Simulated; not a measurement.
Runs of the program on Ca2AsI. Symmetry: R-3m, No. 166, trigonal system. Conventional cell: a = 4.397 Å, b = 4.397 Å, c = 22.290 Å, α = 90.00°, β = 90.00°, γ = 120.00°. Around I (site symmetry -3m) lie 6 Ca at 3.41 Å. As (site symmetry -3m) has 6 Ca at 2.92 Å as nearest neighbours. Ca (site symmetry 3m) is surrounded by 3 As at 2.92 Å.

| level | cutoff (eV) | points for each segment of the path | gap on the mesh (eV) | pressure (GPa) | largest force (eV/Å) |
| --- | --- | --- | --- | --- | --- |
| HSE06 | 420 | 4 | (c) | 0.1 | 0.06 |
| r2SCAN | 500 | 14 | 1.88 | -0.1 | 0.04 |
| PBE0 | 420 | 4 | 2.93 | 0.1 | 0.07 |
| LDA | 420 | 14 | 1.45 | -3.0 | (a) |
| r2SCAN0 | 500 | 4 | (b) | -0.1 | 0.07 |
| PBEsol | 420 | 14 | 1.48 | -1.4 | 0.06 |

Alike in all rows: task band structure; potentials or basis built-in PAW; no spin polarisation; cell as given; k mesh 4 × 4 × 4; smearing fermi-dirac 0.05 eV.

Problem. Fill in the values left out.

Solution. (a) 0.12; (b) 3.15; (c) 2.25.

Caveats: spin-orbit coupling is left out, which moves the levels of the heavy elements; the PAW data sets come from PBE, with cores solved anew for the run's functional, which leaves a small shift of forces and pressure; the thresholds are loose for stress (some runs).

A k mesh can miss the band edges, and the runs leave out spin-orbit coupling on As, I.

Wall times with 4 atoms in the input: PBEsol band structure, 8.4 s; LDA band structure, 13 s; r2SCAN band structure, 15 s; PBE0 band structure, 8 min; HSE06 band structure, 8 min; r2SCAN0 band structure, 11 min. They ran on 2 threads of Arm Neoverse V2. This isn't a like-for-like benchmark. The hosts were shared, and the program was a development build.
